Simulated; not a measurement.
# Ga2Se3: field gradients as cell or settings change, part 3 of 4

More tests of how the quadrupolar parameters of Ga2Se3 respond to changes of cell, atoms or settings. The cell is a COD entry. Its positions were relaxed in an earlier run. Planned: ions relaxed at fixed cell; a check of algorithm with kind with xc; functional r2SCAN at the relaxed positions; z stretched by -3 %, ions relaxed.

DFT, PBE, plane-wave PAW, default files, scalar-relativistic, frozen cores, as far as a step names no other. The steps go on from the part before.

## (4) Functional r2SCAN at the relaxed positions

input.yaml reads:

```yaml
crystal:
  lattice:
    - [3.33, -5.825, 0.0]
    - [3.33, 5.825, 0.0]
    - [-2.07131, 0.0, 6.32971]
  atoms:
    - { symbol: Ga, position: [0.2177988769, 0.7226140849, 0.9951766877] }
    - { symbol: Ga, position: [0.7226140849, 0.2177988769, 0.4951766877] }
    - { symbol: Ga, position: [0.5860671439, 0.4147982431, -0.0016750574] }
    - { symbol: Ga, position: [0.4147982431, 0.5860671439, 0.4983249426] }
    - { symbol: Se, position: [0.6241683379, 0.0965786246, 0.1060060059] }
    - { symbol: Se, position: [0.0965786246, 0.6241683379, 0.6060060059] }
    - { symbol: Se, position: [0.2494954767, 0.406168705, 0.1119618261] }
    - { symbol: Se, position: [0.406168705, 0.2494954767, 0.6119618261] }
    - { symbol: Se, position: [0.9510548999, 0.7908556071, 0.1409305377] }
    - { symbol: Se, position: [0.7908556071, 0.9510548999, 0.6409305377] }
kpoints:
  mp_grid: { grid: [8, 8, 7] }
scf:
  occupations: { method: fermi_dirac, width: 0.02 }
hamiltonian:
  xc: r2scan
  pseudopotentials: { kind: paw, frozen_core: stored }
output:
  forces: true
  stress: true
  populations: true
  efg: { quadrupole_moments_barn: { Ga: 0.107 } }
```

Run with:

```bash
$ dft run input.yaml --threads 4 --pin off --max-ram 8192MiB --backend cpu --events-out ev --progress --plain --runs-dir out
```

Standard output:

```text
Warning: RAYON_NUM_THREADS=4 ignored (pool sized by the plan → 4); use --threads N
Engine: dft, x86_64-unknown-linux-gnu
Pseudopotentials: kind: paw
Pseudopotential: Ga, paw, valence charge 13, recommended cutoff 500 eV (meta_gga), Ga.paw
Pseudopotential: Se, paw, valence charge 16, recommended cutoff 500 eV (meta_gga), Se.paw
Functional definition: r2SCAN
  parameter k0 = 0.174
  parameter k1 = 0.065
  parameter a1 = 4.9479
  exchange = r2scan_x(k0 = k0, k1 = k1, a1 = a1)
  correlation = r2scan_c
Crystal: 10 atoms, lattice volume = 245.558 Å³
Basis set: ecut = 500 eV, 6239 PW (Γ), exchange–correlation on 200×200×200 points (64 copies of the dense FFT grid, shifted against one another)
Bands: 89, of which v1, the nominal top of the filled ones, is band 74 counted from 1 (73 counted from 0)
Symmetry: 2 space group operations
Space group: Cc (ITA 9), of the structure as read, at distance tolerance 6.3e-5 Å
k-points: 129 of 448 (time reversal used)
Non-local potential: Ga, projectors of the file, l = 0: 2, l = 1: 2, l = 2: 3, l = 3: 1
Non-local potential: Se, projectors of the file, l = 0: 2, l = 1: 2, l = 2: 3, l = 3: 1
PAW form: soft (Blöchl's): semilocal exchange-correlation on the pseudo side does not see the compensation charge
PAW frozen core: Ga, as the file was generated: the input asks for it (`frozen_core: stored`)
PAW frozen core: Se, as the file was generated: the input asks for it (`frozen_core: stored`)
PAW one-centre angular grid: Ga, 590 points (default); XC on 160 Gauss nodes
PAW one-centre angular grid: Se, 590 points (default); XC on 160 Gauss nodes
Initial density: superposition of atomic densities (neutral atoms: chi_scale 0, normalization atom), corrected by the library's trained network
Initial wavefunctions: pseudopotential atomic-orbital guess
Functional: x = r2scan, c = r2scan; τ floored in thin density (d = 2e-4 eV/Å³)
SCF iter   1: F=—  HF=-48036.809220 eV  |F-HF|=—  |Δ(HF+E_count)|=         —  Δρ=7.87e-3  dr2=8.34e-2  dr2_τ=2.55e-2  ethr=1.77e-3  ⟨swp⟩=6.0  Hψ=41711  notcnv=0
preconditioner: auto → Resta (q_TF=auto, 2.508 Å⁻¹)  ε∞=3.2  [insulator: Δε(μ)=1.553 eV  Ē_g=15.043 eV  σ=0.020 eV  W_gap=1.00  n_scr=64 (ndim 8)  ℏωp=22.2 eV  f_vac=0.071  D(μ)=0.00/eV (n_scr^D=0)  ε∞_Penn≈3.2]
SCF iter   2: F=—  HF=-48036.820391 eV  |F-HF|=—  |Δ(HF+E_count)|=   1.12e-2  Δρ=2.53e-3  dr2=1.53e-2  dr2_τ=3.66e-4  ethr=5.64e-5  ⟨swp⟩=2.6  Hψ=23659  notcnv=0  defer=1272
SCF iter   3: F=—  HF=-48036.820566 eV  |F-HF|=—  |Δ(HF+E_count)|=   1.75e-4  Δρ=1.63e-3  dr2=3.73e-3  dr2_τ=4.29e-5  ethr=1.04e-5  ⟨swp⟩=2.0  Hψ=16548  notcnv=0  defer=1272
SCF iter   4: F=—  HF=-48036.820854 eV  |F-HF|=—  |Δ(HF+E_count)|=   2.88e-4  Δρ=2.78e-4  dr2=1.78e-4  dr2_τ=7.83e-6  ethr=2.52e-6  ⟨swp⟩=2.0  Hψ=16540  notcnv=0  defer=1272
SCF iter   5: F=—  HF=-48036.820880 eV  |F-HF|=—  |Δ(HF+E_count)|=   2.66e-5  Δρ=1.14e-4  dr2=2.39e-5  dr2_τ=5.36e-7  ethr=1.20e-7  ⟨swp⟩=2.0  Hψ=19755  notcnv=0  defer=1272
SCF iter   6: F=—  HF=-48036.820906 eV  |F-HF|=—  |Δ(HF+E_count)|=   2.58e-5  Δρ=2.58e-5  dr2=1.92e-6  dr2_τ=2.41e-8  ethr=1.61e-8  ⟨swp⟩=3.0  Hψ=17175  notcnv=0  defer=1272
SCF iter   7: F=-48036.820907 eV  HF=-48036.820907 eV  |F-HF|=4.10e-8  |Δ(HF+E_count)|=   1.34e-6  Δρ=5.88e-6  dr2=9.68e-8  dr2_τ=3.19e-9  ethr=6.76e-11  ⟨swp⟩=8.0  Hψ=55948  notcnv=0
SCF 1 converged in 7 iterations: F = -48036.820907 eV  dr2 = 9.68e-8
SCF converged after 7 iterations
Free energy (F): -48036.820907 eV
Harris-Foulkes:  -48036.820907 eV  (|F-HF|=4.10e-8)
Internal energy: -48036.820907 eV  (E = F + TS)
E sigma→0 (E₀):  -48036.820907 eV
Fermi energy:    7.618233 eV
--- Per-component energies (eV) ---
  E_band       = -2768.151778
  E_kinetic    = 1169.313239
  E_local      = -23548.927555  (includes V_loc(G=0)·N_el)
  E_nonlocal   = -1873.786637
  E_hartree    = 11387.149612
  E_xc         = -836.319530
  E_vxc        = -868.137700  (∫ρ·V_xc dr)
  E_paw        = -19569.843082  (= ΣΔE_a)
  E_vpaw       = -464.172019  (= ΣTr[D̂ρ^β])
  E_aug_tail   = -0.001417  (compensation charges beyond the density's cutoff)
  E_vtau       = 43.257759  (kinetic-family band-sum trace: ∫τ·v_τ [+ j·A + Jᵃ·Aᵃ] dr)
  E_ewald      = -14764.405536
  E_smearing   = -0.000000  (= −TS)
  E_closure    = 0.000000  (closes the sum)
  Σ components = -48036.820907   (vs F -48036.820907, Δ=0.00e0)
--- Forces (eV/Å), atoms counted from 1 ---
  atom   1  Ga    -0.00614452     0.06221912     0.00729547
  atom   2  Ga    -0.00614452    -0.06221912     0.00729547
  atom   3  Ga     0.01389221     0.00542421     0.02307477
  atom   4  Ga     0.01389221    -0.00542421     0.02307477
  atom   5  Se    -0.12399529     0.22230056     0.11943721
  atom   6  Se    -0.12399529    -0.22230056     0.11943721
  atom   7  Se     0.26963578     0.01834785     0.08996627
  atom   8  Se     0.26963578    -0.01834785     0.08996627
  atom   9  Se    -0.15342199    -0.23906566    -0.23979329
  atom  10  Se    -0.15342199     0.23906566    -0.23979329
  max |Σ_I F_I| component: 6.76e-5 eV/Å
--- Stress (GPa, compression-positive) ---
       -0.299445       0.000000      -0.390887
        0.000000      -0.074952       0.000000
       -0.390887       0.000000      -0.380522
  P = ⅓ Tr σ = -0.2516 GPa (-2.516 kbar)
--- PAW observables at the nuclei: V_zz in 10²¹ V/m², potentials from the cell's mean, atoms counted from 1 ---
  atom   1  Ga V_zz =    -4.390702   η = 0.3497   by run symmetry: allowed   C_q = -11.3598 MHz
            electrostatic potential = -4129.828793 V   contact ρ = none
  atom   2  Ga V_zz =    -4.390702   η = 0.3497   by run symmetry: allowed   C_q = -11.3598 MHz
            electrostatic potential = -4129.828793 V   contact ρ = none
  atom   3  Ga V_zz =    -5.061624   η = 0.1643   by run symmetry: allowed   C_q = -13.0957 MHz
            electrostatic potential = -4129.818948 V   contact ρ = none
  atom   4  Ga V_zz =    -5.061624   η = 0.1643   by run symmetry: allowed   C_q = -13.0957 MHz
            electrostatic potential = -4129.818948 V   contact ρ = none
  atom   5  Se V_zz =   -17.412685   η = 0.0732   by run symmetry: allowed
            electrostatic potential = -4709.494213 V   contact ρ = none
  atom   6  Se V_zz =   -17.412685   η = 0.0732   by run symmetry: allowed
            electrostatic potential = -4709.494213 V   contact ρ = none
  atom   7  Se V_zz =   -15.807782   η = 0.0282   by run symmetry: allowed
            electrostatic potential = -4709.463368 V   contact ρ = none
  atom   8  Se V_zz =   -15.807782   η = 0.0282   by run symmetry: allowed
            electrostatic potential = -4709.463368 V   contact ρ = none
  atom   9  Se V_zz =   -33.209293   η = 0.3803   by run symmetry: allowed
            electrostatic potential = -4710.304738 V   contact ρ = none
  atom  10  Se V_zz =   -33.209293   η = 0.3803   by run symmetry: allowed
            electrostatic potential = -4710.304738 V   contact ρ = none
--- Band table (eV; the first three rows and the last of 129) ---
  k-point 0: bands = ["-41.6323", "-41.6323", "-41.6316", "-41.6313", "-41.6006", "-41.6005", "-41.5992", "-41.5989", "-41.5689", "-41.5689", "-41.5663", "-41.5662", "-41.5448", "-41.5446", "-41.5309", "-41.5308", "-41.5276", "-41.5275", "-41.5049", "-41.5048", "-40.8515", "-40.8515", "-40.8444", "-40.8444", "-40.7199", "-40.7198", "-40.6848", "-40.6848", "-40.6577", "-40.6576", "-8.8165", "-8.7888", "-8.7836", "-8.7456", "-8.7035", "-8.6010", "-8.5968", "-8.5913", "-8.5866", "-8.5744", "-8.5591", "-8.5578", "-8.5302", "-8.5233", "-8.5207", "-8.5201", "-8.5122", "-8.5059", "-8.5035", "-8.4972", "-7.7405", "-6.2745", "-6.1212", "-6.0502", "-5.5119", "-5.4168", "-0.0972", "-0.0870", "0.0332", "1.8701", "2.4570", "2.6146", "2.6886", "3.2487", "3.3971", "4.0266", "4.1359", "4.4790", "5.1040", "5.6905", "5.8168", "6.2592", "6.6348", "6.8410", "8.3819", "8.8381", "9.5841", "10.1171", "11.4036", "11.7443", "11.7718", "11.9796", "12.0381", "12.4410", "12.6202", "12.8322", "13.3782", "13.8141", "13.9805"]
  k-point 1: bands = ["-41.6323", "-41.6323", "-41.6316", "-41.6313", "-41.6006", "-41.6005", "-41.5992", "-41.5990", "-41.5689", "-41.5689", "-41.5663", "-41.5662", "-41.5447", "-41.5446", "-41.5309", "-41.5308", "-41.5276", "-41.5275", "-41.5049", "-41.5048", "-40.8515", "-40.8515", "-40.8444", "-40.8444", "-40.7199", "-40.7198", "-40.6848", "-40.6848", "-40.6577", "-40.6576", "-8.8125", "-8.7883", "-8.7845", "-8.7468", "-8.7024", "-8.6129", "-8.5961", "-8.5915", "-8.5874", "-8.5751", "-8.5585", "-8.5577", "-8.5302", "-8.5247", "-8.5199", "-8.5190", "-8.5126", "-8.5064", "-8.5035", "-8.4977", "-7.6775", "-6.3705", "-6.1170", "-6.0531", "-5.5049", "-5.4211", "-0.0820", "0.0154", "0.0716", "1.8676", "2.3606", "2.7077", "2.8188", "3.0829", "3.3841", "4.0362", "4.0679", "4.5708", "5.1115", "5.6616", "5.7941", "6.1175", "6.5490", "6.6068", "8.7540", "8.9117", "9.8072", "10.0289", "11.2239", "11.3028", "11.8878", "12.0790", "12.2685", "12.4883", "12.6656", "12.8971", "13.3473", "14.0477", "14.1022"]
  k-point 2: bands = ["-41.6323", "-41.6323", "-41.6315", "-41.6314", "-41.6006", "-41.6005", "-41.5992", "-41.5990", "-41.5689", "-41.5689", "-41.5663", "-41.5662", "-41.5447", "-41.5446", "-41.5309", "-41.5308", "-41.5276", "-41.5275", "-41.5049", "-41.5049", "-40.8515", "-40.8515", "-40.8444", "-40.8444", "-40.7199", "-40.7198", "-40.6848", "-40.6848", "-40.6577", "-40.6576", "-8.8026", "-8.7870", "-8.7853", "-8.7514", "-8.6986", "-8.6422", "-8.5941", "-8.5907", "-8.5871", "-8.5773", "-8.5573", "-8.5573", "-8.5299", "-8.5264", "-8.5192", "-8.5170", "-8.5130", "-8.5078", "-8.5032", "-8.4988", "-7.5019", "-6.6166", "-6.1056", "-6.0615", "-5.4890", "-5.4333", "-0.0712", "-0.0217", "0.5138", "1.8213", "2.3331", "2.7095", "2.9009", "2.9740", "3.4613", "3.8591", "4.0864", "4.4959", "5.1501", "5.4214", "5.7757", "5.9251", "6.3900", "6.5387", "9.0518", "9.1884", "9.8090", "10.1365", "11.1383", "11.5161", "11.6419", "12.1611", "12.4636", "12.6471", "12.8058", "13.0203", "13.0515", "13.6691", "14.0625"]
  k-point 128: bands = ["-41.6323", "-41.6323", "-41.6315", "-41.6314", "-41.6006", "-41.6005", "-41.5991", "-41.5991", "-41.5689", "-41.5689", "-41.5663", "-41.5663", "-41.5447", "-41.5446", "-41.5309", "-41.5309", "-41.5276", "-41.5276", "-41.5049", "-41.5049", "-40.8515", "-40.8515", "-40.8444", "-40.8444", "-40.7199", "-40.7199", "-40.6848", "-40.6848", "-40.6576", "-40.6576", "-8.7931", "-8.7884", "-8.7737", "-8.7612", "-8.7003", "-8.6907", "-8.5862", "-8.5861", "-8.5764", "-8.5726", "-8.5616", "-8.5600", "-8.5303", "-8.5301", "-8.5252", "-8.5214", "-8.5068", "-8.5052", "-8.5007", "-8.4993", "-6.7551", "-6.6482", "-6.4861", "-6.4011", "-5.6878", "-5.5953", "0.3182", "0.3437", "0.8618", "1.0384", "2.8874", "2.9242", "3.5343", "3.7209", "3.9645", "4.0592", "4.3550", "4.3595", "4.5852", "4.7409", "5.0248", "5.0415", "5.9619", "6.0181", "9.6038", "9.7493", "9.9131", "10.0192", "10.9263", "10.9276", "11.1095", "11.4608", "12.0623", "12.3606", "12.9853", "13.0029", "13.5527", "13.6969", "14.1110"]
--- Löwdin populations: 10 sites ---
  site symbol       q [e]
     0     Ga     12.7612
     1     Ga     12.7612
     2     Ga     12.7549
     3     Ga     12.7549
     4     Se     16.0553
     5     Se     16.0553
     6     Se     16.0626
     7     Se     16.0626
     8     Se     16.1917
     9     Se     16.1917
  spilling = 0.002356 (of n_electrons = 148.000000)
```

It took 75 s on 4 threads of Intel Xeon 6975P-C (Granite Rapids), shared host; peak memory 2.9 GiB.

The run ends with gap on the mesh 1.54 eV, largest force 0.372 eV/Å, pressure -0.3 GPa.

Against step 2 (V_zz in 10²¹ V/m²):

| site | atoms | V_zz, PBE, rigid cores | V_zz, r2SCAN, rigid cores | η, PBE, rigid cores | η, r2SCAN, rigid cores |
| --- | --- | --- | --- | --- | --- |
| Ga1 | 1, 2 | -4.25 | -4.39 | 0.37 | 0.35 |
| Ga3 | 3, 4 | -4.91 | -5.06 | 0.17 | 0.16 |
| Se5 | 5, 6 | -16.84 | -17.41 | 0.07 | 0.07 |
| Se7 | 7, 8 | -15.39 | -15.81 | 0.03 | 0.03 |
| Se9 | 9, 10 | -32.5 | -33.2 | 0.37 | 0.38 |

The sizes of the gradients above 0.15 moved by 3 % in the median, 3 % at the site that moves most (small gradients counted from 0.15; Se5, -16.84 to -17.41). The cutoff follows the datasets, from 420 to 500 eV. With rigid cores the core electrons don't respond to the crystal's field.

[end of part 3 of 4]
